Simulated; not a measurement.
The system is WS2.

```
W S
1.0
     1.57900    0.91164    6.16333
    -1.57900    0.91164    6.16333
     0.00000   -1.82327    6.16333
W S
1 2
Direct
  0.00000 0.00000 0.00000
  0.58100 0.58100 0.58100
  0.75030 0.75030 0.75030
```

Measurements of this composition are mostly on another form, of space group No. 194.

Base run:

| Item | Value |
| --- | --- |
| Program | unnamed code |
| Functional | r2SCAN |
| Potentials or basis | all-electron LAPW, scalar-relativistic |
| Cutoff | 265 eV |
| Density cutoff | 1059 eV |
| Basis error allowed | 0.002 eV/atom |
| k mesh | 10 × 10 × 10 |
| Occupations | fermi-dirac, width 0.05 eV |
| Spin | no spin polarisation |

Its results: band gap on the k mesh 1.18 eV, indirect (least direct gap 2.37 eV); pressure 2.6 GPa; largest force 0.621 eV/Å.

**Question.** After a change of settings the same cell gave: band gap on the k mesh 1.02 eV, indirect (least direct gap 2.23 eV); pressure -0.6 GPa; largest force 0.599 eV/Å. Which change was it?
A. functional from r2SCAN to PBEsol; hubbard terms from none to W d U = 8 eV
B. functional from r2SCAN to PBEsol
C. functional from r2SCAN to PBEsol; potentials or basis from all-electron LAPW, scalar-relativistic to all-electron LAPW, non-relativistic
D. functional from r2SCAN to LDA

**Answer.** B.

r2SCAN gives the wider gap, since meta-GGAs in the generalised Kohn-Sham scheme recover part of the derivative discontinuity.

Caveats: spin-orbit coupling is left out, which moves the levels of the heavy elements.

Not every run made on this cell is shown here.

Run times: 12 timed runs behind this (inputs of 3 atoms) took 35 s to 1.7 min of wall time each (median 68 s), on 2 threads of various AMD EPYC, Arm Neoverse and Intel Xeon processors. Of these: LDA band structure, 53 s; r2SCAN band structure, 58 s; PBEsol single point, 71 s; PBEsol band structure (5 runs), 35 s to 1.7 min each. The times give a sense of scale, and aren't a controlled comparison. The hosts were shared, and the program was a development build.
